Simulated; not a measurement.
## GaSe: computed properties

Theory: DFT PBEsol, scalar-relativistic, plane waves, PAW.

Settings: cutoff 420 eV, Γ-centred mesh 12×12×12 on the computed 4-atom cell, Gaussian smearing of 0.02 eV; no spin polarisation.

The structure is relaxed at this level of theory with its symmetry kept.

It takes space group R3m (No. 160, trigonal). Conventional cell: a = 3.747 Å, b = 3.747 Å, c = 24.505 Å, α = 90.00°, β = 90.00°, γ = 120.00°. Around Ga (site symmetry 3m) lie 1 Ga at 2.43 Å and 3 Se at 2.46 Å. Ga (site symmetry 3m) is surrounded by 1 Ga at 2.43 Å and 3 Se at 2.46 Å. Se (site symmetry 3m) is surrounded by 3 Ga at 2.46 Å. Se (site symmetry 3m) is surrounded by 3 Ga at 2.46 Å.

| Item | Value |
| --- | --- |
| Volume per atom | 24.83 Å³ |
| Formation energy from the elements' standard states (uncorrected) | -0.557 eV/atom |
| Kohn–Sham band gap | 1.03 eV, direct at T |
| Löwdin character of the top 1 eV of the valence band | Se 4p 68 %, Ga 4p 22 % |
| Löwdin character of the lowest 1 eV of the conduction band | Ga 4p 37 %, Se 4p 32 %, Ga 4s 18 %, unprojected 7 % |
| Electron masses at the edge by Cartesian direction of the computed cell, whose vectors are (1.873, 1.082, 8.168), (-1.873, 1.082, 8.168), (0.000, -2.163, 8.168) Å (m_e; degenerate bands sorted by energy; no spin-orbit coupling) | x: 0.12; y: 0.12; z: 0.12 |
| Hole masses at the edge by Cartesian direction of the computed cell, whose vectors are (1.873, 1.082, 8.168), (-1.873, 1.082, 8.168), (0.000, -2.163, 8.168) Å (m_e; degenerate bands sorted by energy; no spin-orbit coupling) | x: 2.5; y: 2.5; z: 0.10 |
| Bader charges (e) | Ga (1 in the cell) 0.65, Ga (1 in the cell) 0.65, Se (1 in the cell) -0.65, Se (1 in the cell) -0.65 |

Each cell of GaSe holds layers, and where no dispersion correction was added their binding is poorly described.

Timing: 9 of the runs behind this (inputs of 3 to 4 atoms) needed 4.8 s to 17 min of wall time each (median 1.9 min), on 1 to 4 threads of Intel Xeon 6975P-C (Granite Rapids) or Intel Xeon at 2.7 GHz (where recorded). Of these: PBEsol fixed-volume relaxation (4 runs), 1.8 to 2.5 min each on one thread; PBEsol single point, 2.3 min on one thread; PBEsol cell relaxation, 17 min on one thread. The times give a sense of scale, and aren't a controlled comparison. Some hosts were shared, so the times are rough. The program was a development build.
